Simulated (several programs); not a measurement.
Bi₂Te₂Se (tetradymite), relaxed with r2SCAN+rVV10 in the unnamed code, was computed with several methods. The symmetry is R-3m (No. 166, trigonal); conventional cell a = 4.303 Å, c = 30.820 Å, 32.95 Å³ an atom. Bi has 3 Te at 3.04 Å and 3 Se at 3.10 Å; Te has 3 Bi at 3.04 Å; Se has 6 Bi at 3.10 Å. No spin polarisation and no zero-point or thermal motion.

Space group R-3m:H (No. 166). a = 4.303 Å, b = 4.303 Å, c = 30.820 Å, α = 90.00°, β = 90.00°, γ = 120.00°

| atom | site | symmetry | x | y | z |
| --- | --- | --- | --- | --- | --- |
| Bi | 6c | 3m | 0.3333 | 0.6667 | 0.0599 |
| Te | 6c | 3m | 0.0000 | 0.0000 | 0.2164 |
| Se | 3a | -3m | 0.0000 | 0.0000 | 0.0000 |

Gaps and times are for a single point on this cell; volume and bulk modulus come from each method's own relaxation or energy curve at fixed shape, which is too stiff where a cell has free coordinates or axes. Times are rough, from shared hosts (AMD EPYC 7R13 Processor; Arm Neoverse V2; Intel Xeon Platinum 8175M CPU @ 2.50GHz), and each method has its own mesh and cell size. A double dagger marks a value from a curve with shape and coordinates held. A star marks a curve whose lowest point is an end point. Gaps from k meshes are read at a limited set of points (mesh, symmetry points, PBE's band edges), so each method's own least gap may be somewhat smaller. Minimal bases can be far off for gaps. Times of the plane-wave ladder aren't listed, since it ran on unlike processors and cards. Curves at held shape can't give the bulk modulus of a layered or molecular crystal, so none is listed. d marks a direct gap, i an indirect one (no mark: not told apart), a dash a value that wasn't computed or didn't pass its checks.

```json
{"method": "PBE-D3(BJ)", "kind": "semilocal", "gap (eV)": "–", "own volume (Å³/atom)": "31.72", "bulk modulus (GPa)": "–", "atoms computed": "5", "processor time": "–"}
{"method": "r2SCAN+rVV10", "kind": "semilocal", "gap (eV)": "–", "own volume (Å³/atom)": "32.95", "bulk modulus (GPa)": "–", "atoms computed": "5", "processor time": "–"}
{"method": "PBE-D4", "kind": "semilocal", "gap (eV)": "–", "own volume (Å³/atom)": "31.69", "bulk modulus (GPa)": "–", "atoms computed": "5", "processor time": "–"}
{"method": "light PBE (260 eV and a coarse mesh)", "kind": "light plane-wave", "gap (eV)": "0.30 d", "own volume (Å³/atom)": "–", "bulk modulus (GPa)": "–", "atoms computed": "5", "processor time": "5.5 s"}
{"method": "LDA", "kind": "semilocal", "gap (eV)": "0.18 d", "own volume (Å³/atom)": "–", "bulk modulus (GPa)": "–", "atoms computed": "5", "processor time": "–"}
{"method": "PBE", "kind": "semilocal", "gap (eV)": "0.28 d", "own volume (Å³/atom)": "–", "bulk modulus (GPa)": "–", "atoms computed": "5", "processor time": "–"}
{"method": "r2SCAN", "kind": "semilocal", "gap (eV)": "0.54 d", "own volume (Å³/atom)": "–", "bulk modulus (GPa)": "–", "atoms computed": "5", "processor time": "–"}
{"method": "PBE+SOC", "kind": "semilocal", "gap (eV)": "0.23 i", "own volume (Å³/atom)": "–", "bulk modulus (GPa)": "–", "atoms computed": "5", "processor time": "–"}
{"method": "PBE/SZV (CP2K)", "kind": "small basis", "gap (eV)": "0.17 d", "own volume (Å³/atom)": "36.80*‡", "bulk modulus (GPa)": "–", "atoms computed": "5", "processor time": "–"}
{"method": "DDH-PBE0", "kind": "hybrid", "gap (eV)": "0.42 d", "own volume (Å³/atom)": "–", "bulk modulus (GPa)": "–", "atoms computed": "5", "processor time": "–"}
{"method": "PBE/DZVP (CP2K)", "kind": "small basis", "gap (eV)": "0.30 d", "own volume (Å³/atom)": "34.35‡", "bulk modulus (GPa)": "–", "atoms computed": "5", "processor time": "–"}
{"method": "PBE0", "kind": "hybrid", "gap (eV)": "1.20 d", "own volume (Å³/atom)": "–", "bulk modulus (GPa)": "–", "atoms computed": "5", "processor time": "–"}
{"method": "HSE06", "kind": "hybrid", "gap (eV)": "0.67 d", "own volume (Å³/atom)": "–", "bulk modulus (GPa)": "–", "atoms computed": "5", "processor time": "–"}
{"method": "r2SCAN0", "kind": "hybrid", "gap (eV)": "1.38 d", "own volume (Å³/atom)": "–", "bulk modulus (GPa)": "–", "atoms computed": "5", "processor time": "–"}
```

Question: How far from the measured values lie the methods that can be set against them?

Answer:
- Band gap, measured 0.285 eV: light PBE (260 eV and a coarse mesh) +0.01 eV, LDA -0.10 eV, PBE 0.00 eV, r2SCAN +0.25 eV, PBE+SOC -0.06 eV, PBE/SZV (CP2K) -0.11 eV, DDH-PBE0 +0.14 eV, PBE/DZVP (CP2K) +0.02 eV, PBE0 +0.92 eV, HSE06 +0.39 eV, r2SCAN0 +1.09 eV.
- Volume, measured 32.18 Å³ an atom: PBE-D3(BJ) -1.4 %, r2SCAN+rVV10 +2.4 %, PBE-D4 -1.5 %.
The calculations are for a static lattice; samples hold vibrations, temperature and, in optical gaps, excitons. A measured value is shown where most reports agree with it, and only for the quantities listed. In such narrow-gap compounds of heavy elements the bands can be inverted, in the sample or in a calculation; the differences are of unsigned gaps, so agreement can be luck. Sources: 0.285 eV (optical gap from Tauc-Lorentz fit to transmission; 295 K; “Optical properties of Bi₂Te₂Se at ambient and high pressure”; Tauc-Lorentz fit to room-temperature transmission of micron-thick flakes; lower than the energy where fringes disappear; 2012; arxiv:1209.3593); 32.18 Å³ an atom (from the lattice constants; hexagonal setting a; 300 K; “Low carrier concentration crystals of the topological insulator Bi₂Te₂Se”; room-temperature value; ground Bridgman-Stockbarger crystal with a few percent Te/Se site mixing; 2011; arxiv:1112.1648).

Only the rows marked +SOC include spin-orbit coupling.
